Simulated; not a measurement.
## Step by step: NiCl2, relaxation of cell and atoms

Level of theory: DFT, LDA, PAW with the program's default frozen-core files, scalar-relativistic.

Command: `dft run input.yaml --threads 1 --pin off --max-ram 6144MiB --backend cpu --events-out ev --progress --plain --runs-dir out` The run took 2.1 min on 1 thread of Arm Neoverse V2, with other jobs on the host, peak memory 0.58 GiB.

```yaml
crystal:
  lattice:
    - [1.7357220491, 1.0021195923, 5.9576157541]
    - [-1.7357220491, 1.0021195923, 5.9576157541]
    - [0.0, -2.0042391846, 5.9576157541]
  atoms:
    - { symbol: Ni, position: [0.0, 0.0, 0.0], spin: 1.5 }
    - { symbol: Cl, position: [0.25986553, 0.25986553, 0.25986553] }
    - { symbol: Cl, position: [0.74013447, 0.74013447, 0.74013447] }
magnetization:
  spin_polarized: true
kpoints:
  mp_grid: { grid: [11, 11, 11] }
scf:
  occupations: { method: fermi_dirac, width: 0.05 }
hamiltonian:
  xc: lda
  pseudopotentials: { kind: paw }
output:
  forces: true
  stress: true
  efg: { contact_densities: true }
relax:
  f_tol: 0.005
  max_steps: 80
  cell: {}
```

Semilocal functionals without U often leave such compounds metallic or with too small a gap, and the real magnetic order may differ.

The run is spin-polarised from parallel moments and ends with 2.00 μB in the cell; other orders may lie lower.

Structure from Materials Project entry mp-27396 (possibly hypothetical).

The cutoff is 420 eV; energies and pressures of the walk include the program's estimate of the Pulay term. The PAW files were made with PBE; their cores are remade for this functional.

Each frame lists the cell vectors (Å), then Cartesian positions (Å) and forces (eV/Å). Free energies count from the first step, -7863.0607 eV.

The walk took 7 evaluations in all; steps that aren't listed are left out.

Step 1: E = 0.0 meV, P = -5.90 GPa

```
cell 1.7357 1.0021 5.9576 -1.7357 1.0021 5.9576 0.0000 -2.0042 5.9576
Ni    0.0000    0.0000    0.0000     0.000   0.000   0.000
Cl    0.0000    0.0000    4.6445     0.000   0.000   0.657
Cl    0.0000    0.0000   13.2283     0.000   0.000  -0.657
```

Step 2: E = -96.2 meV, P = -2.77 GPa

```
cell 1.7006 0.9818 5.8174 -1.7006 0.9818 5.8174 0.0000 -1.9637 5.8174
Ni    0.0000    0.0000    0.0000     0.000   0.000   0.000
Cl    0.0000    0.0000    4.5230     0.000   0.000   0.302
Cl    0.0000    0.0000   12.9292     0.000   0.000  -0.302
```

Step 3:

```
cell 1.6749 0.9670 5.5643 -1.6749 0.9670 5.5643 0.0000 -1.9340 5.5643
Ni    0.0000    0.0000    0.0000
Cl    0.0000    0.0000    4.2948
Cl    0.0000    0.0000   12.3981
```

Step 4: E = -121.9 meV, P = 0.03 GPa

```
cell 1.6843 0.9724 5.5804 -1.6843 0.9724 5.5804 0.0000 -1.9448 5.5804
Ni    0.0000    0.0000    0.0000     0.000   0.000   0.000
Cl    0.0000    0.0000    4.3115     0.000   0.000  -0.018
Cl    0.0000    0.0000   12.4298     0.000   0.000   0.018
```

Step 5: E = -122.3 meV, P = -0.02 GPa

```
cell 1.6849 0.9728 5.5408 -1.6849 0.9728 5.5408 0.0000 -1.9456 5.5408
Ni    0.0000    0.0000    0.0000     0.000   0.000   0.000
Cl    0.0000    0.0000    4.2711     0.000   0.000   0.006
Cl    0.0000    0.0000   12.3512     0.000   0.000  -0.006
```

Give the energy and forces of step 3.

E = -119.7 meV, P = 1.00 GPa
```
Ni    0.0000    0.0000    0.0000     0.000   0.000   0.000
Cl    0.0000    0.0000    4.2948     0.000   0.000  -0.085
Cl    0.0000    0.0000   12.3981     0.000   0.000   0.085
```

How does the relaxation end?

It converges, with a = 3.371 Å, b = 3.371 Å, c = 16.588 Å, α = 90.00°, β = 90.00°, γ = 120.00° (conventional cell, space group R-3m). The last solve (on a basis chosen afresh for the final cell, so its energy is not quite comparable) gives E = -121.3 meV, P = 0.00 GPa:
```
cell 1.6856 0.9732 5.5292 -1.6856 0.9732 5.5292 0.0000 -1.9464 5.5292
Ni    0.0000    0.0000    0.0000     0.000   0.000   0.000
Cl    0.0000    0.0000    4.2611     0.000   0.000   0.000
Cl    0.0000    0.0000   12.3267     0.000   0.000   0.000
```
